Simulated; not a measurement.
Runs of the program on B2W. It takes space group P6/mmm (No. 191, hexagonal). Conventional cell: a = 3.020 Å, b = 3.020 Å, c = 3.050 Å, α = 90.00°, β = 90.00°, γ = 120.00°. W (site symmetry 6/mmm) is surrounded by 12 B at 2.32 Å. B (site symmetry -6m2) has 3 B at 1.74 Å as nearest neighbours.

| level | gap on the mesh (eV) | pressure (GPa) | relaxed volume (Å³/atom) |
| --- | --- | --- | --- |
| revPBE | none | 0.0 | 8.95 |
| BLYP | none | 0.0 | 9.20 |
| PBEsol | none | 0.0 | 8.67 |
| LDA | none | 0.0 | (a) |
| RPBE | none | 0.0 | (b) |

Alike in all rows: task relaxation of cell and atoms; potentials or basis built-in PAW; no spin polarisation; cell relaxed; k mesh 10 × 10 × 9; cutoff (eV) 420; smearing fermi-dirac 0.05 eV.

Estimate the missing entries.

(a) 8.51; (b) 8.98.

Caveats: the plane-wave basis is chosen anew once the cell has moved, so the energies of steps on either side of that aren't comparable; the PAW data sets come from PBE, with cores solved anew for the run's functional, which leaves a small shift of forces and pressure.

A k mesh can miss the band edges, and the runs leave out spin-orbit coupling on W.

A gap of «none» marks a metal or a gap under the smearing width.

Runs at the PBE level aren't shown here.

Wall-clock times with 3 atoms in the input: LDA cell relaxation, 7.4 s; RPBE cell relaxation, 7.8 s; revPBE cell relaxation, 7.8 s; PBEsol cell relaxation, 8.1 s; BLYP cell relaxation, 9.6 s. They ran on 2 threads of Arm Neoverse V2. Each time covers all that its run computed. The hosts were shared, and the program was a development build.
